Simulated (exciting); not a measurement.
# Sn2Pt (Fm-3m) in exciting: further runs

The runs below take Sn2Pt through optical spectrum, band structure, with PBEsol (libxc), HTBS+TS.

Program: exciting sodium. These are calculated values, not measurements. Logs are shortened: lines on timing, memory, paths and dates and some standing lists are left out, and cuts for length are marked.

### 1 Starting point

Symmetry: Fm-3m, No. 225, cubic system. Conventional cell: a = 6.425 Å, b = 6.425 Å, c = 6.425 Å, α = 90.00°, β = 90.00°, γ = 90.00°. Around Pt (site symmetry m-3m) lie 8 Sn at 2.78 Å. Sn (site symmetry -43m) has 4 Pt at 2.78 Å as nearest neighbours.

### 2 Optical spectrum, PBEsol (libxc)

Contents of input.xml:

```xml
<input>
  <title>Sn2Pt</title>
  <structure speciespath="./" tshift="false" cartesian="true">
    <crystal scale="1.88972612463">
      <basevect>0.000000000000 3.212500000000 3.212500000000</basevect>
      <basevect>3.212500000000 0.000000000000 3.212500000000</basevect>
      <basevect>3.212500000000 3.212500000000 0.000000000000</basevect>
    </crystal>
    <species speciesfile="Pt.xml" rmt="2.3">
      <atom coord="0.000000000000 0.000000000000 0.000000000000"/>
    </species>
    <species speciesfile="Sn.xml" rmt="2.3">
      <atom coord="9.106117763040 9.106117763040 9.106117763040"/>
      <atom coord="3.035372587680 3.035372587680 3.035372587680"/>
    </species>
  </structure>
  <groundstate do="fromscratch" ngridk="5 5 5" rgkmax="8" gmaxvr="14" lmaxapw="10" lmaxmat="10" lmaxvr="8" stype="Fermi Dirac" swidth="0.00367493" nempty="38" ValenceRelativity="iora*" epsengy="1e-05" epspot="1e-05" maxscl="60" outputlevel="low" vkloff="0.5 0.5 0.5">
    <libxc exchange="XC_GGA_X_PBE_SOL" correlation="XC_GGA_C_PBE_SOL"/>
  </groundstate>
  <properties>
    <momentummatrix/>
    <dielmat intraband="false" wmax="0.5" wgrid="200" swidth="0.01" tevout="true">
      <epscomp>1 1</epscomp>
      <epscomp>2 2</epscomp>
      <epscomp>3 3</epscomp>
    </dielmat>
  </properties>
</input>
```

Potentials or basis: all-electron LAPW+lo, shipped species files, valence relativity iora*.

Run with:

```sh
$ OMP_NUM_THREADS=1 exciting_smp
```

INFO.OUT:

```text
================================================================================
EXCITING SODIUM started
[... 10 lines left out ...]

 Lattice vectors (cartesian) :
      0.0000000000      6.0707451754      6.0707451754
      6.0707451754      0.0000000000      6.0707451754
      6.0707451754      6.0707451754      0.0000000000

 Reciprocal lattice vectors (cartesian) :
     -0.5174970391      0.5174970391      0.5174970391
      0.5174970391     -0.5174970391      0.5174970391
      0.5174970391      0.5174970391     -0.5174970391

 Unit cell volume                           :     447.4618416972
 Brillouin zone volume                      :       0.5543494223

 Species :    1 (Pt)
     parameters loaded from                 :    Pt.xml
     name                                   :    platinum

     atomic positions (cartesian) :
       1 :   0.00000000  0.00000000  0.00000000

 Species :    2 (Sn)
     parameters loaded from                 :    Sn.xml
     name                                   :    tin

     atomic positions (cartesian) :
       1 :   9.10611776  9.10611776  9.10611776
       2 :   3.03537259  3.03537259  3.03537259

 Total number of atoms per unit cell        :       3

 Spin treatment                             :    spin-unpolarised

 Number of Bravais lattice symmetries       :      48
 Number of crystal symmetries               :      48

 k-point grid                               :       5    5    5
 k-point offset :       0.500000  0.500000  0.500000
 Total number of k-points                   :      19
 k-point set is reduced with crystal symmetries

 R^MT_min * |G+k|_max (rgkmax)              :       8.00000000

 G-vector grid sizes                        :      40    40    40
 Total number of G-vectors                  :   20827

 Total nuclear charge                       :    -178.00000000
 Total electronic charge                    :     178.00000000

 Number of empty states                     :      38
 Total number of valence states             :      74

 Exchange-correlation type                  :     100
     libxc; exchange: Perdew, Burke & Ernzerhof SOL; correlation: Perdew, Burke & Ernzerhof SOL (see libxc for references)

 Smearing scheme                            :    Fermi-Dirac
 Smearing width                             :       0.00367493

++++++++++++++++++++++++++++++++++++++++++++++++++++++++++++++++++++++++++++++++
+ Ending initialization                                                        +
++++++++++++++++++++++++++++++++++++++++++++++++++++++++++++++++++++++++++++++++

********************************************************************************
* Groundstate module started                                                   *
********************************************************************************
 Output level for this task is set to low

++++++++++++++++++++++++++++++++++++++++++++++++++++++++++++++++++++++++++++++++
[... 5 lines left out ...]
+ SCF iteration number :    1                                                  +
++++++++++++++++++++++++++++++++++++++++++++++++++++++++++++++++++++++++++++++++
 Total energy                               :    -30766.85185009
 _______________________________________________________________
 Fermi energy                               :         0.34987751
 DOS at Fermi energy (states/Ha/cell)       :        17.58535075
 Electron charge: Core leakage              :         0.00306207

++++++++++++++++++++++++++++++++++++++++++++++++++++++++++++++++++++++++++++++++
+ SCF iteration number :    2                                                  +
++++++++++++++++++++++++++++++++++++++++++++++++++++++++++++++++++++++++++++++++
 Total energy                               :    -30789.41860452
 _______________________________________________________________
 Fermi energy                               :         0.33689950
 DOS at Fermi energy (states/Ha/cell)       :         8.86013139
 Electron charge: Core leakage              :         0.00295579

 RMS change in effective potential (target) :  0.581891E-01  ( 0.100000E-04)
 Absolute change in total energy   (target) :   22.5668      ( 0.100000E-04)
 Charge distance                   (target) :  0.379611E-02  ( 0.100000E-04)

++++++++++++++++++++++++++++++++++++++++++++++++++++++++++++++++++++++++++++++++
+ SCF iteration number :    3                                                  +
++++++++++++++++++++++++++++++++++++++++++++++++++++++++++++++++++++++++++++++++
 Total energy                               :    -30790.75298960
 _______________________________________________________________
 Fermi energy                               :         0.33366635
 DOS at Fermi energy (states/Ha/cell)       :         8.96664683
 Electron charge: Core leakage              :         0.00294224

 RMS change in effective potential (target) :  0.412069E-01  ( 0.100000E-04)
 Absolute change in total energy   (target) :   1.33439      ( 0.100000E-04)
 Charge distance                   (target) :  0.674570E-03  ( 0.100000E-04)

++++++++++++++++++++++++++++++++++++++++++++++++++++++++++++++++++++++++++++++++
+ SCF iteration number :    4                                                  +
++++++++++++++++++++++++++++++++++++++++++++++++++++++++++++++++++++++++++++++++
 Total energy                               :    -30791.50025650
 _______________________________________________________________
 Fermi energy                               :         0.32311373
 DOS at Fermi energy (states/Ha/cell)       :         8.02215032
 Electron charge: Core leakage              :         0.00290980

 RMS change in effective potential (target) :  0.262338E-01  ( 0.100000E-04)
 Absolute change in total energy   (target) :  0.747267      ( 0.100000E-04)
 Charge distance                   (target) :  0.161436E-02  ( 0.100000E-04)
[... 179 lines left out ...]
 RMS change in effective potential (target) :  0.327959E-08  ( 0.100000E-04)
 Absolute change in total energy   (target) :  0.408787E-04  ( 0.100000E-04)
 Charge distance                   (target) :  0.484949E-08  ( 0.100000E-04)

++++++++++++++++++++++++++++++++++++++++++++++++++++++++++++++++++++++++++++++++
+ SCF iteration number :   19                                                  +
++++++++++++++++++++++++++++++++++++++++++++++++++++++++++++++++++++++++++++++++
 Total energy                               :    -30794.31148868
 _______________________________________________________________
 Fermi energy                               :         0.32358982
 DOS at Fermi energy (states/Ha/cell)       :         8.60717457
 Electron charge: Core leakage              :         0.00290232

 RMS change in effective potential (target) :  0.522925E-08  ( 0.100000E-04)
 Absolute change in total energy   (target) :  0.359614E-07  ( 0.100000E-04)
 Charge distance                   (target) :  0.371634E-09  ( 0.100000E-04)

++++++++++++++++++++++++++++++++++++++++++++++++++++++++++++++++++++++++++++++++
+ SCF iteration number :   20                                                  +
++++++++++++++++++++++++++++++++++++++++++++++++++++++++++++++++++++++++++++++++
 Total energy                               :    -30794.31148660
 _______________________________________________________________
 Fermi energy                               :         0.32358982
 DOS at Fermi energy (states/Ha/cell)       :         8.60717455
 Electron charge: Core leakage              :         0.00290232

 RMS change in effective potential (target) :  0.129287E-08  ( 0.100000E-04)
 Absolute change in total energy   (target) :  0.208135E-05  ( 0.100000E-04)
 Charge distance                   (target) :  0.302446E-09  ( 0.100000E-04)

++++++++++++++++++++++++++++++++++++++++++++++++++++++++++++++++++++++++++++++++
| Convergency criteria checked for the last 2 iterations                       +
| Convergence targets achieved. Performing final SCF iteration                 +
++++++++++++++++++++++++++++++++++++++++++++++++++++++++++++++++++++++++++++++++
 Total energy                               :    -30794.31148705
 _______________________________________________________________
 Fermi energy                               :         0.32358982
 DOS at Fermi energy (states/Ha/cell)       :         8.60717457
 Electron charge: Core leakage              :         0.00290232

++++++++++++++++++++++++++++++++++++++++++++++++++++++++++++++++++++++++++++++++
[... 12 lines left out ...]
| EXCITING SODIUM stopped                                                      =
================================================================================
```

Run time: 2.6 min. Hardware: 1 thread of Arm Neoverse V1, shared host; peak memory 0.46 GiB.

What came out:

- Density of states at the Fermi level: 0.32 states/eV per cell

Dielectric function (mean over the directions given):
| energy (eV) | real part | imaginary part |
| --- | --- | --- |
| 0.27 | 59.59 | 20.47 |
| 0.61 | 32.49 | 36.46 |
| 0.95 | 15.02 | 30.96 |
| 1.29 | 13.72 | 23.44 |
| 1.63 | 8.93 | 25.09 |
| 1.97 | 6.18 | 20.81 |
| 2.31 | 1.12 | 20.18 |
| 2.65 | -0.04 | 14.88 |
| 2.99 | -0.58 | 13.62 |
| 3.33 | -0.95 | 11.27 |
| 3.67 | -0.36 | 10.05 |
| 4.01 | -0.38 | 9.01 |
| 4.35 | -0.58 | 8.35 |
| 4.69 | 0.24 | 7.47 |
| 5.03 | 1.48 | 8.36 |
| 5.37 | -0.99 | 10.12 |
| 5.71 | -3.12 | 8.43 |
| 6.05 | -3.08 | 6.36 |
| 6.39 | -3.00 | 5.70 |
| 6.73 | -3.12 | 4.38 |
| 7.08 | -2.31 | 3.67 |
| 7.42 | -1.73 | 3.39 |
| 7.76 | -1.63 | 3.65 |
| 8.10 | -1.96 | 3.27 |
| 8.44 | -1.83 | 2.70 |
| 8.78 | -1.49 | 2.42 |
| 9.12 | -1.39 | 2.22 |
| 9.46 | -1.19 | 2.03 |
| 9.80 | -1.06 | 1.90 |
| 10.14 | -0.99 | 1.79 |
| 10.48 | -0.94 | 1.63 |
| 10.82 | -0.77 | 1.40 |
| 11.16 | -0.67 | 1.38 |
| 11.50 | -0.58 | 1.26 |
| 11.84 | -0.50 | 1.12 |
| 12.18 | -0.32 | 1.05 |
| 12.52 | -0.18 | 1.04 |
| 12.86 | -0.12 | 1.00 |
| 13.20 | -0.05 | 1.04 |
| 13.54 | 0.01 | 0.97 |

Caveat: the intraband (Drude) term of the metal is left out; spectra need much finer meshes, so this one isn't converged; independent-particle spectra lack excitons. The run has no spin-orbit coupling, so splittings on Pt are missing.

### 3 Band structure, HTBS+TS

Contents of run_exciting.py:

```python
import subprocess
import xml.etree.ElementTree as ET
from ase.io import read
from ase.units import Bohr

atoms = read("Sn2Pt.cif")
import spglib
from ase import Atoms
cell, positions, numbers = spglib.find_primitive((atoms.cell[:], atoms.get_scaled_positions(), atoms.numbers), symprec=1e-5)
atoms = Atoms(numbers, cell=cell, scaled_positions=positions, pbc=True)
rmt = {'Pt': 2.3, 'Sn': 2.3}  # bohr
tasks = """
<groundstate do="fromscratch" ngridk="7 7 7" rgkmax="8" gmaxvr="14" lmaxapw="10" lmaxmat="10" lmaxvr="8" stype="Methfessel-Paxton 1" swidth="0.00036749" nempty="16" ValenceRelativity="iora*" epsengy="1e-05" epspot="1e-05" maxscl="60" outputlevel="normal">
  <libxc exchange="XC_GGA_X_HTBS" correlation="XC_GGA_C_PBE"/>
</groundstate>
<properties>
  <bandstructure>
    <plot1d>
      <path steps="120">
        <point coord="0 0 0" label="G"/>
        <point coord="0.5 0 0.5" label="X"/>
        <point coord="0.5 0.25 0.75" label="W"/>
        <point coord="0.375 0.375 0.75" label="K"/>
        <point coord="0 0 0" label="G"/>
        <point coord="0.5 0.5 0.5" label="L"/>
        <point coord="0.625 0.25 0.625" label="U"/>
        <point coord="0.5 0.25 0.75" label="W"/>
        <point coord="0.5 0.5 0.5" label="L"/>
        <point coord="0.375 0.375 0.75" label="K" breakafter="true"/>
        <point coord="0.625 0.25 0.625" label="U"/>
        <point coord="0.5 0 0.5" label="X"/>
      </path>
    </plot1d>
  </bandstructure>
  <chargedensityplot>
    <plot3d>
      <box grid="23 23 23">
        <origin coord="0 0 0"/>
        <point coord="1 0 0"/>
        <point coord="0 1 0"/>
        <point coord="0 0 1"/>
      </box>
    </plot3d>
  </chargedensityplot>
  <elfplot>
    <plot3d>
      <box grid="23 23 23">
        <origin coord="0 0 0"/>
        <point coord="1 0 0"/>
        <point coord="0 1 0"/>
        <point coord="0 0 1"/>
      </box>
    </plot3d>
  </elfplot>
  <exccplot>
    <plot3d>
      <box grid="23 23 23">
        <origin coord="0 0 0"/>
        <point coord="1 0 0"/>
        <point coord="0 1 0"/>
        <point coord="0 0 1"/>
      </box>
    </plot3d>
  </exccplot>
  <TSvdW/>
</properties>
"""

root = ET.Element("input")
ET.SubElement(root, "title").text = "Sn2Pt"
structure = ET.SubElement(root, "structure", speciespath="./", tshift="false")
crystal = ET.SubElement(structure, "crystal", scale="1.0")
for vector in atoms.cell / Bohr:
    ET.SubElement(crystal, "basevect").text = " ".join(f"{x:.12f}" for x in vector)
symbols = atoms.get_chemical_symbols()
for element in dict.fromkeys(symbols):
    species = ET.SubElement(structure, "species", speciesfile=element + ".xml", rmt=str(rmt[element]))
    for symbol, position in zip(symbols, atoms.get_scaled_positions(wrap=False)):
        if symbol == element:
            ET.SubElement(species, "atom", coord=" ".join(f"{x:.12f}" for x in position))
root.extend(ET.fromstring("<tasks>" + tasks + "</tasks>"))
ET.indent(root)
ET.ElementTree(root).write("input.xml")
subprocess.run(["exciting_smp"], check=True)
```

Contents of Sn2Pt.cif:

```cif
data_Sn2Pt
_cell_length_a 6.42500000
_cell_length_b 6.42500000
_cell_length_c 6.42500000
_cell_angle_alpha 90.00000000
_cell_angle_beta 90.00000000
_cell_angle_gamma 90.00000000
_space_group_name_H-M_alt 'Fm-3m'
_space_group_name_Hall '-F 4 2 3'
_space_group_IT_number 225
loop_
_space_group_symop_operation_xyz
'x,y,z'
'-x,-y,-z'
'-y,x,z'
'y,-x,-z'
'-x,-y,z'
'x,y,-z'
'y,-x,z'
'-y,x,-z'
'x,-y,-z'
'-x,y,z'
'-y,-x,-z'
'y,x,z'
'-x,y,-z'
'x,-y,z'
'y,x,-z'
'-y,-x,z'
'z,x,y'
'-z,-x,-y'
'z,-y,x'
'-z,y,-x'
'z,-x,-y'
'-z,x,y'
'z,y,-x'
'-z,-y,x'
'-z,x,-y'
'z,-x,y'
'-z,-y,-x'
'z,y,x'
'-z,-x,y'
'z,x,-y'
'-z,y,x'
'z,-y,-x'
'y,z,x'
'-y,-z,-x'
'x,z,-y'
'-x,-z,y'
'-y,z,-x'
'y,-z,x'
'-x,z,y'
'x,-z,-y'
'-y,-z,x'
'y,z,-x'
'-x,-z,-y'
'x,z,y'
'y,-z,-x'
'-y,z,x'
'x,-z,y'
'-x,z,-y'
'x,y+1/2,z+1/2'
'-x,-y+1/2,-z+1/2'
[... 63 lines left out ...]
'-z+1/2,-x,-y+1/2'
'z+1/2,-y,x+1/2'
'-z+1/2,y,-x+1/2'
'z+1/2,-x,-y+1/2'
'-z+1/2,x,y+1/2'
'z+1/2,y,-x+1/2'
'-z+1/2,-y,x+1/2'
'-z+1/2,x,-y+1/2'
'z+1/2,-x,y+1/2'
'-z+1/2,-y,-x+1/2'
'z+1/2,y,x+1/2'
'-z+1/2,-x,y+1/2'
'z+1/2,x,-y+1/2'
'-z+1/2,y,x+1/2'
'z+1/2,-y,-x+1/2'
'y+1/2,z,x+1/2'
'-y+1/2,-z,-x+1/2'
'x+1/2,z,-y+1/2'
'-x+1/2,-z,y+1/2'
'-y+1/2,z,-x+1/2'
'y+1/2,-z,x+1/2'
'-x+1/2,z,y+1/2'
'x+1/2,-z,-y+1/2'
'-y+1/2,-z,x+1/2'
'y+1/2,z,-x+1/2'
'-x+1/2,-z,-y+1/2'
'x+1/2,z,y+1/2'
'y+1/2,-z,-x+1/2'
'-y+1/2,z,x+1/2'
'x+1/2,-z,y+1/2'
'-x+1/2,z,-y+1/2'
'x+1/2,y+1/2,z'
'-x+1/2,-y+1/2,-z'
'-y+1/2,x+1/2,z'
'y+1/2,-x+1/2,-z'
'-x+1/2,-y+1/2,z'
'x+1/2,y+1/2,-z'
'y+1/2,-x+1/2,z'
'-y+1/2,x+1/2,-z'
'x+1/2,-y+1/2,-z'
'-x+1/2,y+1/2,z'
'-y+1/2,-x+1/2,-z'
'y+1/2,x+1/2,z'
'-x+1/2,y+1/2,-z'
'x+1/2,-y+1/2,z'
'y+1/2,x+1/2,-z'
'-y+1/2,-x+1/2,z'
'z+1/2,x+1/2,y'
'-z+1/2,-x+1/2,-y'
'z+1/2,-y+1/2,x'
'-z+1/2,y+1/2,-x'
'z+1/2,-x+1/2,-y'
'-z+1/2,x+1/2,y'
'z+1/2,y+1/2,-x'
'-z+1/2,-y+1/2,x'
'-z+1/2,x+1/2,-y'
'z+1/2,-x+1/2,y'
'-z+1/2,-y+1/2,-x'
'z+1/2,y+1/2,x'
'-z+1/2,-x+1/2,y'
'z+1/2,x+1/2,-y'
'-z+1/2,y+1/2,x'
'z+1/2,-y+1/2,-x'
'y+1/2,z+1/2,x'
'-y+1/2,-z+1/2,-x'
'x+1/2,z+1/2,-y'
'-x+1/2,-z+1/2,y'
'-y+1/2,z+1/2,-x'
'y+1/2,-z+1/2,x'
'-x+1/2,z+1/2,y'
'x+1/2,-z+1/2,-y'
'-y+1/2,-z+1/2,x'
'y+1/2,z+1/2,-x'
'-x+1/2,-z+1/2,-y'
'x+1/2,z+1/2,y'
'y+1/2,-z+1/2,-x'
'-y+1/2,z+1/2,x'
'x+1/2,-z+1/2,y'
'-x+1/2,z+1/2,-y'
loop_
_atom_site_label
_atom_site_type_symbol
_atom_site_symmetry_multiplicity
_atom_site_Wyckoff_symbol
_atom_site_fract_x
_atom_site_fract_y
_atom_site_fract_z
_atom_site_occupancy
Pt1 Pt 4 a 0.0000000000 0.0000000000 0.0000000000 1
Sn1 Sn 8 c 0.2500000000 0.2500000000 0.7500000000 1
```

Potentials or basis: all-electron LAPW+lo, shipped species files, valence relativity iora*.

Run with:

```sh
$ OMP_NUM_THREADS=1 python run_exciting.py
```

Run time: 4.8 min. Hardware: 1 thread of Arm Neoverse V1, shared host; peak memory 0.18 GiB.

The run converged. Its results:

```yaml
Band_gap_on_the_k_mesh: none (metal or under the smearing width)
All_electrons_inside_the_program's_atomic_spheres: Pt 75.84; Sn 47.39 (radii Pt 2.3, Sn 2.3 bohr)
Dispersion_energy_per_atom: -0.427 eV
```

Levels at the corners of the path, in eV from the Fermi level:
| point | band 31 | band 32 | band 33 | band 34 | band 35 | band 36 | band 37 | band 38 | band 39 | band 40 |
| --- | --- | --- | --- | --- | --- | --- | --- | --- | --- | --- |
| Γ | -3.74 | -3.74 | -3.02 | 2.33 | 2.33 | 2.33 | 2.63 | 2.63 | 2.63 | 3.89 |
| X | -4.04 | -3.64 | -3.62 | -3.50 | -3.50 | -0.65 | 1.98 | 7.04 | 7.04 | 7.45 |
| W | -4.02 | -3.80 | -3.80 | -3.62 | -2.33 | 2.09 | 2.09 | 4.21 | 4.93 | 6.34 |
| K | -4.19 | -4.14 | -3.73 | -3.08 | -2.37 | 0.23 | 3.50 | 4.62 | 4.95 | 6.90 |
| Γ | -3.74 | -3.74 | -3.02 | 2.33 | 2.33 | 2.33 | 2.63 | 2.63 | 2.63 | 3.89 |
| L | -4.21 | -3.70 | -3.70 | -0.77 | -0.77 | 0.62 | 0.88 | 2.70 | 2.70 | 7.88 |
| U | -4.19 | -4.14 | -3.73 | -3.08 | -2.37 | 0.23 | 3.50 | 4.62 | 4.95 | 6.90 |
| W | -4.02 | -3.80 | -3.80 | -3.62 | -2.33 | 2.09 | 2.09 | 4.21 | 4.93 | 6.34 |
| L | -4.21 | -3.70 | -3.70 | -0.77 | -0.77 | 0.62 | 0.88 | 2.70 | 2.70 | 7.88 |
| K | -4.19 | -4.14 | -3.73 | -3.08 | -2.37 | 0.23 | 3.50 | 4.62 | 4.95 | 6.90 |
| U | -4.19 | -4.14 | -3.73 | -3.08 | -2.37 | 0.23 | 3.50 | 4.62 | 4.95 | 6.90 |
| X | -4.04 | -3.64 | -3.62 | -3.50 | -3.50 | -0.65 | 1.98 | 7.04 | 7.04 | 7.45 |

Caveat: the dispersion energy is computed afterwards and isn't part of the total energy; spin-orbit coupling is left out, which moves the levels of the heavy elements.
